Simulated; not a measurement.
# ZrAu2 (I4/mmm): reference runs

How does ZrAu2 come out in PBE? The cell is run as given and disturbed.

Everything below comes from runs of the program. Logs are shortened: lines on timing, memory, paths and dates and some standing lists are left out, and cuts for length are marked.

### 1 The structure

It takes space group I4/mmm (No. 139, tetragonal). Conventional cell: a = 3.570 Å, b = 3.570 Å, c = 8.831 Å, α = 90.00°, β = 90.00°, γ = 90.00°. Around Au (site symmetry 4mm) lie 5 Au at 2.91 to 2.97 Å and 5 Zr at 2.93 Å. Zr (site symmetry 4/mmm) is surrounded by 10 Au at 2.93 Å.

The cell comes from a database or a generator and needn't be the stable form of this composition.

### 2 Single point, PBE

Input file input.yaml:

```yaml
crystal:
  lattice:
    - [-1.78522135, 1.78522135, 4.41547012]
    - [1.78522135, -1.78522135, 4.41547012]
    - [1.78522135, 1.78522135, -4.41547012]
  atoms:
    - { symbol: Au, position: [0.33168188, 0.33168188, 0.0] }
    - { symbol: Au, position: [0.66831812, 0.66831812, 0.0] }
    - { symbol: Zr, position: [0.0, 0.0, 0.0] }
hamiltonian:
  xc: pbe
  pseudopotentials: { kind: paw }
kpoints:
  mp_grid: { grid: [10, 10, 10] }
scf:
  occupations: { method: fermi_dirac, width: 0.05 }
output:
  forces: true
  stress: true
  eigenvalues: true
```

Potentials or basis: built-in PAW.

On the command line:

```sh
> dft run input.yaml --threads 2 --pin off --max-ram 5120MiB --backend cpu --events-out ev --progress --plain --runs-dir out
```

Standard output:

```text
Warning: RAYON_NUM_THREADS=2 ignored (pool sized by the plan → 2); use --threads N
basis.fft_grid_basis auto: the FFT boxes are laid along the combinations [[1, 0, 1], [0, 1, 1], [0, 0, 1]] of the cell's own vectors, 3.570, 3.570 and 5.086 Å long. The dense box has 24×24×36 points. Along the cell's own vectors, as sized, it would have 36×36×36, 2.25 times as many. Of the 16 symmetry operations that the crystal satisfies within crystal.symmetry.tolerance (time reversal apart; of a slab, those that keep its plane) the dense box along the cell's own vectors carries 16, and the one as laid loses 12 of those. basis.fft_grid_basis: typed keeps the cell's own vectors: state it where this run's energies or levels are differenced outside the engine with another run's, or held beside a run that keeps those vectors.
Engine: dft, aarch64-unknown-linux-gnu
Pseudopotentials: kind: paw
Pseudopotential: Au, paw, valence charge 19, recommended cutoff 420 eV (normal), Au.paw
Pseudopotential: Zr, paw, valence charge 12, recommended cutoff 420 eV (normal), Zr.paw
Functional definition: PBE
  parameter kappa = 0.804
  parameter beta = 0.06672455060314922
  exchange = pbe_x(kappa = kappa, mu = beta*pi^2/3)
  correlation = pbe_c(beta = beta)
Crystal: 3 atoms, lattice volume = 56.289 Å³
Basis set: ecut = 420 eV, 1079 PW (Γ), FFT grids on a1+a3, a2+a3, a3, exchange–correlation on 48×48×72 points (8 copies of the dense FFT grid, shifted against one another)
Bands: 30, of which v1, the nominal top of the filled ones, is band 25 counted from 1 (24 counted from 0)
Symmetry: 16 space group operations
Space group: I4/mmm (ITA 139), of the structure as read, at distance tolerance 3.8e-5 Å
k-points: 102 of 1000
Non-local potential: Au, projectors of the file, l = 0: 3, l = 1: 2, l = 2: 2, l = 3: 1
Non-local potential: Zr, projectors of the file, l = 0: 3, l = 1: 2, l = 2: 2, l = 3: 2
PAW form: soft (Blöchl's): semilocal exchange-correlation on the pseudo side does not see the compensation charge
PAW one-centre angular grid: Au, 590 points (default); XC on 64 Gauss nodes
PAW one-centre angular grid: Zr, 590 points (default); XC on 64 Gauss nodes
Initial density: superposition of atomic densities (neutral atoms: chi_scale 0, normalization atom), corrected by the library's trained network
Initial wavefunctions: pseudopotential atomic-orbital guess
Functional: x = pbe(κ = 0.804, μ = 0.2195149727645171), c = pbe(β = 0.06672455060314922)
SCF iter   1: F=—  HF=-30484.314373 eV  |F-HF|=—  |Δ(HF+E_count)|=         —  Δρ=6.73e-3  dr2=3.15e-2  ethr=1.77e-3  ⟨swp⟩=4.7  Hψ=10230  notcnv=0
preconditioner: auto → Kerker (q_TF=auto, 2.675 Å⁻¹)  [metal: Δε(μ)=0.012 eV  Ē_g=11.148 eV  σ=0.050 eV  W_gap=0.06  n_scr=14 (ndim 8)  ℏωp=28.0 eV  f_vac=0.000  D(μ)=1.76/eV (n_scr^D=10)]
SCF iter   2: F=—  HF=-30484.311978 eV  |F-HF|=—  |Δ(HF+E_count)|=   2.40e-3  Δρ=3.80e-3  dr2=1.10e-2  ethr=6.30e-5  ⟨swp⟩=1.0  Hψ=3877  notcnv=0
SCF iter   3: F=—  HF=-30484.310103 eV  |F-HF|=—  |Δ(HF+E_count)|=   1.88e-3  Δρ=7.37e-4  dr2=5.32e-4  ethr=2.20e-5  ⟨swp⟩=2.9  Hψ=4738  notcnv=0
SCF iter   4: F=—  HF=-30484.310022 eV  |F-HF|=—  |Δ(HF+E_count)|=   8.12e-5  Δρ=2.99e-4  dr2=5.19e-5  ethr=1.06e-6  ⟨swp⟩=2.4  Hψ=4165  notcnv=0
SCF iter   5: F=—  HF=-30484.310012 eV  |F-HF|=—  |Δ(HF+E_count)|=   9.53e-6  Δρ=6.53e-5  dr2=2.45e-6  ethr=1.04e-7  ⟨swp⟩=2.1  Hψ=4507  notcnv=0
SCF iter   6: F=—  HF=-30484.310013 eV  |F-HF|=—  |Δ(HF+E_count)|=   1.58e-7  Δρ=1.39e-5  dr2=1.13e-7  ethr=4.90e-9  ⟨swp⟩=2.0  Hψ=4331  notcnv=0
SCF iter   7: F=-30484.310013 eV  HF=-30484.310013 eV  |F-HF|=1.21e-9  |Δ(HF+E_count)|=   3.18e-9  Δρ=3.37e-6  dr2=7.02e-9  ethr=2.00e-10  ⟨swp⟩=4.1  Hψ=9887  notcnv=0
SCF 1 converged in 7 iterations: F = -30484.310013 eV  dr2 = 7.02e-9
SCF converged after 7 iterations
Free energy (F): -30484.310013 eV
Harris-Foulkes:  -30484.310013 eV  (|F-HF|=1.21e-9)
Internal energy: -30484.295147 eV  (E = F + TS)
E sigma→0 (E₀):  -30484.302580 eV
Entropy (-TS):   -0.014865 eV (-4.955 meV/atom)
Fermi energy:    18.996079 eV
--- Per-component energies (eV) ---
  E_band       = -562.258181
  E_kinetic    = 1541.658877
  E_local      = -4467.572077  (includes V_loc(G=0)·N_el)
  E_nonlocal   = 221.535191
  E_hartree    = 1843.083375
  E_xc         = -620.099152
  E_vxc        = -744.650648  (∫ρ·V_xc dr)
  E_paw        = -22364.170429  (= ΣΔE_a)
  E_vpaw       = -799.399890  (= ΣTr[D̂ρ^β])
  E_aug_tail   = 0.002819  (compensation charges beyond the density's cutoff)
  E_ewald      = -6638.733751
  E_smearing   = -0.014865  (= −TS)
  E_closure    = 0.000000  (closes the sum)
  Σ components = -30484.310013   (vs F -30484.310013, Δ=0.00e0)
--- Forces (eV/Å), atoms counted from 1 ---
  atom   1  Au    -0.00000000    -0.00000000     0.02478772
  atom   2  Au     0.00000000    -0.00000000    -0.02478772
  atom   3  Zr    -0.00000000     0.00000000     0.00000000
  max |Σ_I F_I| component: 3.47e-18 eV/Å
--- Stress (GPa, compression-positive) ---
        2.536206      -0.000000       0.000000
       -0.000000       2.536206      -0.000000
        0.000000      -0.000000       2.159577
  P = ⅓ Tr σ = 2.4107 GPa (24.107 kbar)
--- Band table (eV; the first three rows and the last of 102) ---
  k-point 0: bands = ["-87.5201", "-87.5119", "-39.0276", "-38.9505", "-38.9253", "-38.9253", "-38.8616", "-38.8616", "-30.7580", "-8.8206", "-8.6850", "-8.6850", "9.7686", "12.6059", "13.2009", "13.2513", "13.4734", "13.7953", "13.9540", "13.9540", "14.1636", "14.1636", "15.2879", "16.9578", "19.0035", "19.2979", "19.2979", "20.4723", "21.4704", "25.4429"]
  k-point 1: bands = ["-87.5198", "-87.5122", "-39.0270", "-38.9575", "-38.9268", "-38.9134", "-38.8683", "-38.8614", "-30.7555", "-8.8164", "-8.7035", "-8.7013", "10.0712", "12.6863", "13.1099", "13.2301", "13.4265", "13.6308", "13.8982", "13.9600", "14.0984", "14.4291", "15.2178", "17.1622", "18.8827", "19.0733", "19.1665", "21.3545", "21.7025", "25.5521"]
  k-point 2: bands = ["-87.5188", "-87.5130", "-39.0247", "-38.9650", "-38.9306", "-38.8930", "-38.8866", "-38.8610", "-30.7490", "-8.8066", "-8.7489", "-8.7437", "10.8354", "12.7499", "12.9111", "13.0468", "13.5121", "13.6090", "13.8144", "13.9960", "14.0280", "14.7629", "15.3137", "17.5391", "18.7435", "18.7556", "19.3857", "20.7441", "23.3071", "24.0203"]
  k-point 101: bands = ["-87.5189", "-87.5131", "-38.9917", "-38.9874", "-38.9289", "-38.9289", "-38.8581", "-38.8581", "-30.7555", "-8.8379", "-8.6826", "-8.6826", "11.4732", "12.0099", "12.1084", "12.8541", "13.4255", "13.4255", "13.4633", "14.5333", "14.5333", "14.5692", "14.8873", "15.6005", "18.8409", "20.9563", "20.9563", "21.0653", "21.6125", "23.2229"]
```

Run time: 3.5 s. Hardware: 2 threads of Arm Neoverse V2, shared host; peak memory 0.41 GiB.

What came out:

```yaml
Free_energy: -30484.3100 eV
Pressure: 2.4 GPa
Largest_force: 0.025 eV/Å
Band_gap_on_the_k_mesh: none (metal or under the smearing width)
```

Forces in eV/Å, atoms in the order of the input:
```
Au   0.000  0.000  0.025
Au   0.000  0.000 -0.025
Zr   0.000  0.000  0.000
```

Levels at points of the mesh, in eV from the Fermi level:
| k point | band 23 | band 24 | band 25 | band 26 | band 27 | band 28 |
| --- | --- | --- | --- | --- | --- | --- |
| (0.00, 0.00, 0.00) | -3.71 | -2.04 | 0.01 | 0.30 | 0.30 | 1.48 |
| (0.00, 0.00, -0.50) | -3.50 | -2.38 | -1.18 | 0.77 | 0.89 | 1.16 |
| (0.00, -0.50, 0.00) | -3.61 | -2.90 | -0.31 | 0.02 | 0.92 | 1.37 |
| (-0.50, -0.50, -0.50) | -4.11 | -3.40 | -0.16 | 1.96 | 1.96 | 2.07 |

Spin-orbit coupling is left out, which matters for the levels of Au.

### 3 Single point, PBE (atoms moved at random, drawn with an rms of 0.05 Å)

Changes to input.yaml since step 2:

```diff
@@ -6,5 +6,5 @@
   atoms:
-    - { symbol: Au, position: [0.33168188, 0.33168188, 0.0] }
-    - { symbol: Au, position: [0.66831812, 0.66831812, 0.0] }
-    - { symbol: Zr, position: [0.0, 0.0, 0.0] }
+    - { symbol: Au, position: [0.326706, 0.320081, -0.008755] }
+    - { symbol: Au, position: [0.669623, 0.668191, -0.00079] }
+    - { symbol: Zr, position: [-0.015944, -0.002679, -0.020863] }
 hamiltonian:
```

Potentials or basis: built-in PAW.

On the command line:

```sh
> dft run input.yaml --threads 2 --pin off --max-ram 5120MiB --backend cpu --events-out ev --progress --plain --runs-dir out
```

Run time: 28 s. Hardware: 2 threads of Arm Neoverse V2, shared host; peak memory 0.9 GiB.

Results (log left out):

* Free energy: -30484.2936 eV
* Pressure: 2.5 GPa
* Largest force: 0.404 eV/Å
* Band gap on the k mesh: none (metal or under the smearing width)

Forces on the atoms (eV/Å):
```
Au   0.100 -0.077  0.383
Au  -0.095 -0.130 -0.166
Zr  -0.005  0.207 -0.217
```

Stress tensor (GPa, compression positive):
```
 2.62  0.00  0.14
 0.00  2.55 -0.01
 0.14 -0.01  2.37
```

Levels at points of the mesh, in eV from the Fermi level:
```csv
k point,band 23,band 24,band 25,band 26,band 27,band 28
"(0.00, 0.00, 0.00)",-3.63,-2.00,-0.01,0.31,0.32,1.44
"(0.00, 0.00, -0.50)",-3.42,-2.38,-1.18,0.79,0.95,1.28
"(0.00, -0.50, 0.00)",-3.55,-2.89,-0.28,0.05,0.84,1.38
"(0.00, -0.50, -0.50)",-3.58,-2.88,-0.29,0.06,0.88,1.40
"(-0.50, 0.00, 0.00)",-3.57,-2.88,-0.33,0.11,0.87,1.40
"(-0.50, 0.00, -0.50)",-3.59,-2.88,-0.29,0.06,0.89,1.41
"(-0.50, -0.50, 0.00)",-3.42,-2.38,-1.17,0.79,0.95,1.28
"(-0.50, -0.50, -0.50)",-3.99,-3.42,-0.18,2.03,2.03,2.10
```

Spin-orbit coupling is left out, which matters for the levels of Au.
